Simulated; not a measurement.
## Charge transition levels of the F interstitial in Te₂Mo, term by term

All numbers below come from an electronic-structure code, DFT PBE+D3(BJ), scalar-relativistic, plane waves, PAW. Settings: 420 eV cutoff, 2×2×2 k-mesh, shifted by half a step, Gaussian smearing of 0.01 eV, collinear spin in charge 0 alone.

Host crystal, relaxed:

```
CELL_PARAMETERS angstrom
3.49523 0.00000 0.00000
-1.74762 3.02696 0.00000
0.00000 0.00000 7.62440
ATOMIC_POSITIONS crystal
Te 0.33333 0.66667 0.76142
Te 0.33333 0.66667 0.23858
Mo 0.00000 0.00000 0.00000
```

The F interstitial was set at (0.625, 0.312, 0.125) of the host cell, in a supercell of 36 sites (968 Å³), relaxed at fixed cell in each charge q, from a start with the atoms near it displaced at random. In charges 0, -1 some atom moved by up to 1.0 Å, so the relaxed defect can differ in kind from the start: near the site, 1 Mo at 2.12 Å, 2 Te at 2.14 Å, 2 Mo at 2.29 Å, 1 Te at 2.31 Å became 3 Mo at 2.18 Å, 6 Te at 2.79 Å (charge 0); 3 Mo at 2.20 Å, 2 Te at 2.77 Å, 4 Te at 2.78 Å (charge -1). The host's Kohn–Sham gap is 0.87 eV and its static dielectric constant 15.4 (mean). For each charge: the supercell's free energy over the neutral one with q electrons exchanged at the valence band top, F(q) − F(0) + qE_v; the image-charge term; and the term that aligns the potential far from the defect with the host's.

Spin-orbit coupling is left out, which matters for the bands and energies of heavy elements.

```json
{"q": "0", "F(q) − F(0) + qE_v (eV)": "0.000", "image charge (eV)": "0.000", "alignment (eV)": "0.000"}
{"q": "-1", "F(q) − F(0) + qE_v (eV)": "0.766", "image charge (eV)": "0.150", "alignment (eV)": "-0.130"}
```

**Question.** Add the terms and find the levels between neighbouring charges, ε(q/q′) = [A(q′) − A(q)]/(q − q′), with and without the two corrections.

**Answer.** A(q): 0.000 eV for 0, 0.787 eV for -1.
```csv
level,corrected (eV over E_v),uncorrected (eV)
(0/-1),0.79,0.77
```

As a check, a point charge in a simple cubic cell of this volume has q²αe²/(2εL) = 0.134 q² eV (e² = 14.40 eV Å, α = 2.837, L = 9.89 Å); the shape of the real cell and the anisotropy of ε can change it somewhat. The term grows as q², so it pushes donor levels down and acceptor levels up. The program doubts the alignment for q = -1, so levels beside it are uncertain by about that term.

**Question.** Which of these charges is lowest with the Fermi level at the valence band top, at mid-gap and at the conduction band bottom?

**Answer.** The line A(q) + qE_F that lies lowest gives the charge: 0 at E_F = 0.00 eV, 0 at E_F = 0.44 eV, -1 at E_F = 0.87 eV. Without the alignment that the program doubts, the level (0/-1) would lie at 0.92 eV, outside the gap, so these runs don't decide whether the defect changes charge there. Charges beyond those computed could lie lower near the band edges.

**Question.** The neutral defect forms at -0.64 eV with atoms taken from and returned to the elements. What are the formation energies at those three Fermi levels, and what share of sites would hold the defect at 1200 K with E_F at mid-gap, if the host still stood at that temperature?

**Answer.** E_f = E_f(0) + A(q) + qE_F = -0.64, -0.64, -0.73 eV. With E_f this low the dilute formula fails: it would go in as a solid solution, not as isolated defects, or these chemical potentials lie outside the host's range of stability. This is the F-rich limit; a poorer supply of F, or a competing compound of it, raises E_f. The small cell and the narrow Kohn–Sham gap leave errors of tenths of an eV or more.

This form isn't the usual stable structure of the compound.

Wall-clock times, where recorded: PBE+D3(BJ) single point (36 atoms), 38 s; PBE+D3(BJ) relaxation (2 runs, 37 atoms), 4.9 to 26 min each. They ran on 4 threads of Arm Neoverse V2. Launch command: `dft run input.yaml --threads 4 --pin off --max-ram 10240MiB --backend cpu --events-out ev --progress --plain --runs-dir out`. Each time covers all that its run computed. The machines were shared, and the program was a development build.
